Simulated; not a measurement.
## Cd4Te3Se (R3m) by several functionals

All numbers come from an electronic-structure code. Spin-unpolarised throughout; all numbers are computed.

An 8-atom cell of Cd4Te3Se (R3m) from a materials database, relaxed with r2SCAN. Space group R3m (No. 160), trigonal; conventional cell a = 4.565 Å, c = 44.682 Å, 33.60 Å³ an atom. Around Cd lie 1 Se at 2.66 Å and 3 Te at 2.82 Å; around Cd lie 3 Se at 2.74 Å and 1 Te at 2.84 Å; around Cd lie 4 Te at 2.82–2.83 Å; around Te lie 4 Cd at 2.82–2.84 Å; around Te lie 4 Cd at 2.82–2.83 Å; around Se lie 4 Cd at 2.66–2.74 Å.

```cif
data_structure
_symmetry_space_group_name_H-M 'P 1'
_symmetry_Int_Tables_number 1
_cell_length_a 15.1253
_cell_length_b 15.1253
_cell_length_c 15.1253
_cell_angle_alpha 17.359
_cell_angle_beta 17.359
_cell_angle_gamma 17.359
_cell_volume 268.79
loop_
_atom_site_label
_atom_site_type_symbol
_atom_site_fract_x
_atom_site_fract_y
_atom_site_fract_z
_atom_site_occupancy
Cd1 Cd 0.99634 0.99634 0.99634 1
Cd2 Cd 0.25375 0.25375 0.25375 1
Cd3 Cd 0.50113 0.50113 0.50113 1
Cd4 Cd 0.74870 0.74870 0.74870 1
Te1 Te 0.19015 0.19015 0.19015 1
Te2 Te 0.43777 0.43777 0.43777 1
Te3 Te 0.68533 0.68533 0.68533 1
Se1 Se 0.93684 0.93684 0.93684 1
```

Relaxed lattice by functional, symmetry kept:
```csv
functional,k mesh,a (Å),c (Å),volume (Å³/atom)
PBE,6×6×6,4.609,45.089,34.57
r2SCAN,6×6×6,4.565,44.682,33.60
```

Band edges at fixed r2SCAN geometry:
```json
{"level": "PBE", "k mesh": "6×6×6", "gap (eV)": "0.35", "kind": "direct", "edges": "Γ", "least direct gap (eV)": "0.35", "rough cost": "2.4 core-minutes"}
{"level": "r2SCAN", "k mesh": "6×6×6", "gap (eV)": "0.79", "kind": "direct", "edges": "Γ", "least direct gap (eV)": "0.79", "rough cost": "2.7 core-minutes"}
{"level": "HSE06", "k mesh": "4×4×4", "gap (eV)": "1.17", "kind": "direct", "edges": "Γ", "least direct gap (eV)": "1.17", "rough cost": "30 core-minutes"}
{"level": "PBE0", "k mesh": "4×4×4", "gap (eV)": "1.78", "kind": "direct", "edges": "Γ", "least direct gap (eV)": "1.78", "rough cost": "30 core-minutes"}
```
PBE: smearing of 0.02 eV; the others have fixed occupations.
Wave cutoffs: 420 eV, 500 eV (r2SCAN).
Costs come from shared machines and give only the order; PBE's includes the band path. The runs had 4 threads of Arm Neoverse V2, with other jobs on the host.

HSE06 gives a direct gap of 1.17 eV at Γ.

r2SCAN covers 54 % of the step from PBE to HSE06, while HSE06 needs about 12 times r2SCAN's rough cost (on a coarser mesh). Among these functionals the gap stays direct.

No spin-orbit coupling is included; it can move band edges with weight on the heavy atoms by tenths of an eV.
